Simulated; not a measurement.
# Telling polymorphs of ZnIn2S4 apart by ³³S

The numbers come from a DFT calculation (PBE, plane waves and PAW, scalar-relativistic, 420 eV cutoff). Q(³³S) = -69.40 mb, I = 3/2. The cells come from the Materials Project (computed, not necessarily observed phases), with the atoms as given. Forces reach 0.2 eV/Å in them. Spin–orbit coupling is left out.

Task: Rank the structures by their largest ³³S |C_Q|, smallest first.
A. Fd-3m, 14 atoms in the cell run; S site: 1 Zn at 2.41 Å, 3 In at 2.64 Å
B. P2/m, 14 atoms in the cell run; S sites: (1) 1 Zn at 2.35 Å, 2 In at 2.45 Å. (2) 2 Zn at 2.33 Å, 1 In at 2.43 Å. (3) 4 In at 2.55–2.64 Å. (4) 1 Zn at 2.38 Å, 3 In at 2.62–2.64 Å.
C. P-3m1, 14 atoms in the cell run; S sites: (1) 4 Zn at 2.33–2.59 Å. (2) 4 In at 2.41–2.79 Å. (3) 3 In at 2.54 Å. (4) 3 In at 2.57 Å.

Result: A (7.51 MHz), B (16.0 MHz), C (20.7 MHz).

In ZnIn2S4 (P-3m1) small gradients can still move by 0.1 × 10²¹ V/m² or more with the k-mesh.

Timing: 3 timed runs behind this (inputs of 14 atoms) took 17 to 63 s of wall time each, on one thread of various AMD EPYC, Arm Neoverse and Intel Xeon processors. The hosts were shared, so the times are rough. The program was a development build.
